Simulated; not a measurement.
## Convergence test, SnPt3

These are results of an electronic-structure code, DFT PBE, scalar-relativistic, plane waves, PAW, not measurements.

```
Sn Pt
1.0
     4.00000    0.00000    0.00000
     0.00000    4.00000    0.00000
     0.00000    0.00000    4.00000
Sn Pt
1 3
Direct
  0.00000 0.00000 0.00000
  0.00000 0.50000 0.50000
  0.50000 0.00000 0.50000
  0.50000 0.50000 0.00000
```

```
plane-wave cutoff : 420 eV
Γ-centred k-mesh  : 10×10×10
spin treatment    : unpolarised
```

The atoms stay fixed while the occupation rule is varied. ΔE is the energy extrapolated to zero smearing, less that of the reference run (10×10×10 Γ-centred mesh, Gaussian smearing 0.1 eV). The cell isn't necessarily relaxed at this level. Spin–orbit coupling is left out. Pressure is positive in compression.

```
      rule, width (eV)  ΔE (meV/atom)  ΔF, free energy (meV/atom) P (GPa)
          Gaussian 0.1              ?                           ?        ?
         Gaussian 0.02           0.10                        0.74    10.09
          Gaussian 0.2           0.10                       -2.03    10.13
      Fermi–Dirac 0.02              ?                           ?        ?
      Fermi–Dirac 0.05          -0.01                       -0.46    10.11
       Fermi–Dirac 0.3           9.95                       -52.4    10.91
Methfessel–Paxton 0.01              ?                           ?        ?
Methfessel–Paxton 0.02           0.13                        0.80    10.09
 Methfessel–Paxton 0.3              ?                           ?        ?
 Methfessel–Paxton 0.5           0.21                        3.03    10.00
             cold 0.01           0.13                        0.81    10.09
              cold 0.3           0.73                        3.08    10.04
           tetrahedron           0.27                        0.94    10.14
```

Question: Fill in the withheld rows.

Answer: The withheld rows:

```tsv
rule, width (eV)	ΔE (meV/atom)	ΔF, free energy (meV/atom)	P (GPa)
Gaussian 0.1	0.00	0.00	10.11
Fermi–Dirac 0.02	0.09	0.53	10.10
Methfessel–Paxton 0.01	0.12	0.80	10.09
Methfessel–Paxton 0.3	0.26	1.19	10.10
```

Run times: 13 timed runs behind this (PBE single point; inputs of 4 atoms) took 2.7 to 4.2 s of wall time each (median 3 s), on 2 threads (processor not recorded). The program was a development build.
